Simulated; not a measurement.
YSi₂: frozen-core PAW against all-electron methods

```yaml
crystal:
  lattice:
    - [3.83000, 0.00000, 0.00000]
    - [-1.91500, 3.31688, 0.00000]
    - [0.00000, 0.00000, 4.14000]
  atoms:
    - { symbol: Y, position: [0.00000, 0.00000, 0.00000] }
    - { symbol: Si, position: [0.33333, 0.66667, 0.50000] }
    - { symbol: Si, position: [0.66667, 0.33333, 0.50000] }
```

Atoms are numbered in the order listed.

The geometry is COD entry 4344493, unchecked; take it as a test cell.

Spin polarisation is left out, and whether a magnetic state lies lower isn't shown here.

Methods: DFT, PBE, PAW with the program's default frozen-core files, scalar-relativistic; DFT, PBE, all-electron LAPW, scalar-relativistic.

For PAW: a Γ-centred 12×12×10 k mesh, Fermi–Dirac smearing of 0.05 eV, cutoff 420 eV, no spin polarisation. LAPW targets a basis error of 1 meV/atom. The runs share mesh, smearing and spin set-up. Plane-wave (PAW) pressures include the program's estimate of the Pulay term.

Stress and pressure are positive in compression.

Levels count from the Fermi level.

PAW results:

```csv
quantity,PAW
pressure (GPa),12.53
stress xx (GPa),18.23
stress zz (GPa),1.14
highest filled level at Γ (eV),-2.031
lowest empty level at Γ (eV),0.125
highest filled level at L (eV),-0.331
lowest empty level at L (eV),2.704
highest filled level at M (eV),-2.692
lowest empty level at M (eV),0.311
```

What does all-electron LAPW give for the same quantities?


```json
{"quantity": "pressure (GPa)", "LAPW": "12.49"}
{"quantity": "stress xx (GPa)", "LAPW": "18.18"}
{"quantity": "stress zz (GPa)", "LAPW": "1.13"}
{"quantity": "highest filled level at Γ (eV)", "LAPW": "-2.030"}
{"quantity": "lowest empty level at Γ (eV)", "LAPW": "0.120"}
{"quantity": "highest filled level at L (eV)", "LAPW": "-0.332"}
{"quantity": "lowest empty level at L (eV)", "LAPW": "2.705"}
{"quantity": "highest filled level at M (eV)", "LAPW": "-2.692"}
{"quantity": "lowest empty level at M (eV)", "LAPW": "0.309"}
```

Timing: of two timed runs behind this (inputs of 3 atoms), the shorter took 25 s of wall time and the longer 36 s, on one thread (processor not recorded). The program was a development build.
